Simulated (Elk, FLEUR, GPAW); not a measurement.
# BaBrF: band gap by level of theory

**What was measured.** The band gap of BaBrF (P4/nmm) is reported as 8.3 eV (pmc:11243451, doi:10.3390/ma17133340). The runs below try to reproduce it.

```yaml
crystal:
  lattice:
    - [4.50800, 0.00000, 0.00000]
    - [0.00000, 4.50800, 0.00000]
    - [0.00000, 0.00000, 7.44100]
  atoms:
    - { symbol: Ba, position: [0.00000, 0.50000, 0.80890] }
    - { symbol: Ba, position: [0.50000, 0.00000, 0.19110] }
    - { symbol: Br, position: [0.00000, 0.50000, 0.35030] }
    - { symbol: Br, position: [0.50000, 0.00000, 0.64970] }
    - { symbol: F, position: [0.50000, 0.50000, 0.00000] }
    - { symbol: F, position: [0.00000, 0.00000, 0.00000] }
```

```tsv
rung	level	program and potentials	cutoff (eV)	k mesh	task	core time	chip	band gap (eV)	miss (eV)	notes
GGA	PBEsol	GPAW, PAW data sets generated for this functional	800	4 × 4 × 3	band structure	3.6 min	Intel Xeon 6975P-C Granite Rapids	4.74	-3.56	-
LDA	LDA	GPAW, the program's PAW data sets (release 1.2.1) made for this functional	800	4 × 4 × 3	band structure	4.4 min	Intel Xeon 6975P-C Granite Rapids	4.64	-3.66	-
LDA	LDA	Elk, all-electron APW+lo	-	6 × 6 × 4	band structure	-	-	4.63	-3.67	-
GGA	PBEsol	Elk, all-electron APW+lo	-	6 × 6 × 4	band structure	-	-	4.73	-3.57	-
LDA	LDA	FLEUR, all-electron, FLAPW	-	6 × 6 × 4	band structure	-	-	4.63	-3.67	-
GGA	PBEsol	FLEUR, all-electron, FLAPW	-	6 × 6 × 4	single point	-	-	4.72	-3.58	-
GGA	PBEsol	Elk, all-electron APW+lo, large basis	-	6 × 6 × 4	single point	-	-	4.72	-3.58	-
```

Times are single runs on shared hosts, so they are rough; meshes, cutoffs and the tasks' sizes weigh on the time. All rows: no spin polarisation. Gaps are the least found on the k mesh or the band path, and a mesh can miss the band edges. The cell comes from a database and isn't always the measured one. Meshes differ between rows, which moves values too. All levels ran on this one cell, unrelaxed unless noted. Meshes are those of the run's cell of 6 atoms unless a note names another. Misses use the values as printed. Runs on faulty files, with rough fits or with known faults for this quantity aren't shown. PBE isn't shown for this crystal. No row holds spin-orbit coupling.

By rung: LDA 4.63 to 4.64; GGA 4.72 to 4.74 (eV). Measured: 8.3 eV (pmc:11243451, doi:10.3390/ma17133340). Closest is PBEsol with GPAW, PAW data sets generated for this functional (-3.56 eV). LDA and GGA gaps fall short mostly because these functionals lack the derivative discontinuity; the runs are for a static lattice, while measurements hold temperature and zero-point motion; rows without SOC leave out spin-orbit coupling, which moves the band edges where heavy atoms are present.
